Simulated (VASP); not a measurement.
Set up this calculation in VASP 6.6.1, as the native input.

```
Task                   : relaxation of the atoms
Functional             : PBEsol
Potentials or basis    : VASP PAW PBE potentials, release 64 (Si)
Cutoff                 : 350 eV
k mesh                 : 2 × 3 × 3
Occupations            : gaussian, width 0.03 eV
Spin                   : collinear spin, ferromagnetic start
Starting moments       : [0.0, 0.0, 0.0, 0.0, 0.0, 0.0, 0.0, 0.0, 0.0, 0.0, 0.0, 0.75, 0.75, 0.75, 0.0, 0.0, 0.0, 0.0, 0.0, 0.75, 0.0, 0.0, 0.0] μB
Fixed moment           : 3 μB
Dq                     : 1
Further INCAR settings : LREAL = Auto; ALGO = Normal; EDIFF = 1e-05; ISYM = 0; IBRION = 2; EDIFFG = -0.03; NSW = 60; NELECT = 91.0
```

The structure of Si (a cell with a defect) lies in POSCAR:

```
Si
1.0
    0.0000000000      8.1555000000      8.1555000000
    5.4370000000      0.0000000000      5.4370000000
    5.4370000000      5.4370000000      0.0000000000
Si
23
Direct
    0.0023470000     -0.0119920000      0.5089870000
   -0.0027720000      0.4970060000     -0.0029330000
   -0.0075430000      0.4991880000      0.5066180000
    0.3329930000     -0.0069080000     -0.0006400000
    0.3370550000      0.0004660000      0.5011240000
    0.3315780000      0.5054460000      0.0004690000
    0.3335010000      0.4961750000      0.5101550000
    0.6644380000     -0.0008860000      0.0060870000
    0.6658940000      0.0027060000      0.4992680000
    0.6650870000      0.5050170000     -0.0037430000
    0.6690840000      0.4997530000      0.5017130000
    0.0835900000      0.1244850000      0.1293660000
    0.0777090000      0.1326520000      0.6277150000
    0.0840900000      0.6162960000      0.1313990000
    0.0799570000      0.6325470000      0.6228490000
    0.4133300000      0.1263890000      0.1324880000
    0.4151530000      0.1249570000      0.6211660000
    0.4163840000      0.6280000000      0.1287200000
    0.4173900000      0.6264830000      0.6275030000
    0.7493460000      0.1254100000      0.1203700000
    0.7479200000      0.1349730000      0.6242670000
    0.7492560000      0.6281820000      0.1263090000
    0.7537480000      0.6213590000      0.6115240000
```

The cell isn't the ideal one: atoms moved at random, drawn with an rms of 0.05 Å.

One way to write it, as run:

INCAR

```
SYSTEM = Si
PREC = Accurate
ENCUT = 350
EDIFF = 1E-5
ISMEAR = 0
SIGMA = 0.03
LREAL = Auto
LASPH = .True.
NELM = 120
ALGO = Normal
ISIF = 2
LWAVE = .False.
LCHARG = .False.
ISPIN = 2
MAGMOM = 0 0 0 0 0 0 0 0 0 0 0 0.75 0.75 0.75 0 0 0 0 0 0.75 0 0 0
LORBIT = 11
NUPDOWN = 3
GGA = PS
IBRION = 2
NSW = 60
EDIFFG = -0.03
NELECT = 91.0
ISYM = 0
```

KPOINTS

```
regular mesh
0
Gamma
  2 3 3
  0 0 0
```

Potentials or basis: VASP PAW PBE potentials, release 64 (Si).

Launch:

```bash
$ cat potpaw_PBE.64/Si/POTCAR > POTCAR
$ mpirun -np 1 vasp_std > vasp.out
```

It gave:

```json
{"Energy gained by relaxing": "23.5 meV/atom", "Ionic steps": "19", "Largest force after relaxing": "0.028 eV/Å", "Net moment": "3.00 μB per cell", "Site moments": "Si +0.03, +0.04, +0.13, +0.05, +0.18 μB", "Valence electrons inside the program's atomic spheres": "Si 1.66, 1.67, 1.59, 1.60, 1.65, 1.61"}
```

Caveat: the PAW data sets were made with another functional, which shifts forces and pressure a little; the total moment is fixed, so each spin has its own Fermi level.

Run time: 40 min on 1 thread of Intel(R) Xeon(R) 6975P-C (Granite Rapids) (shared host), peak memory 0.6 GiB.
